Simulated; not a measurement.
Runs of the program on HfPd. It takes space group Pm-3m (No. 221, cubic). The conventional cell has a = 3.306 Å, b = 3.306 Å, c = 3.306 Å, α = 90.00°, β = 90.00°, γ = 90.00°. Around Hf (site symmetry m-3m) lie 8 Pd at 2.86 Å. Around Pd (site symmetry m-3m) lie 8 Hf at 2.86 Å. The cell comes from a database or a generator and needn't be the stable form of this composition.

```csv
task,level,spin,cell,k mesh,points for each segment of the path,gap on the mesh (eV),pressure (GPa),relaxed volume (Å³/atom)
relaxation of cell and atoms,LDA,off,relaxed,8 × 8 × 8,-,none,0.0,17.27
band structure,revPBE,off,as given,8 × 8 × 8,14,none,(a),-
relaxation of cell and atoms,PBEsol,off,relaxed,8 × 8 × 8,-,-,0.0,17.77
band structure,LDA,"SOC, no magnetisation",as given,6 × 6 × 6,14,none,-7.8,-
relaxation of cell and atoms,BLYP,off,relaxed,8 × 8 × 8,-,none,0.0,(b)
relaxation of cell and atoms,RPBE,off,relaxed,8 × 8 × 8,-,-,0.0,(c)
band structure,PBEsol,"SOC, no magnetisation",as given,6 × 6 × 6,14,none,-3.1,-
band structure,RPBE,off,as given,8 × 8 × 8,14,none,7.4,-
```

Alike in all rows: potentials or basis built-in PAW; cutoff (eV) 420; smearing fermi-dirac 0.05 eV.

Task: Fill in the values left out.

Result: (a) 6.4; (b) 19.22; (c) 18.94.

Caveats: the PAW data sets come from PBE, with cores solved anew for the run's functional, which leaves a small shift of forces and pressure; the plane-wave basis is chosen anew once the cell has moved, so the energies of steps on either side of that aren't comparable (some runs); spin-orbit coupling is left out, which moves the levels of the heavy elements (some runs).

A k mesh can miss the band edges, and rows without SOC leave out spin-orbit coupling on Hf, Pd.

A gap of «none» marks a metal or a gap under the smearing width.

Runs at the PBE level aren't shown here.

Time and hardware: 8 timed runs behind this (inputs of 2 atoms) took 0.92 to 7.2 s of wall time each (median 2.5 s), on 2 threads of AMD EPYC 9R45 (Zen 5). Of these: revPBE band structure, 0.92 s; RPBE band structure, 0.96 s; RPBE cell relaxation, 2.5 s; LDA cell relaxation, 2.6 s; LDA band structure with spin-orbit coupling, 4.8 s; PBEsol band structure with spin-orbit coupling, 7.2 s. Each time covers all that its run computed. The hosts were shared, and the program was a development build.
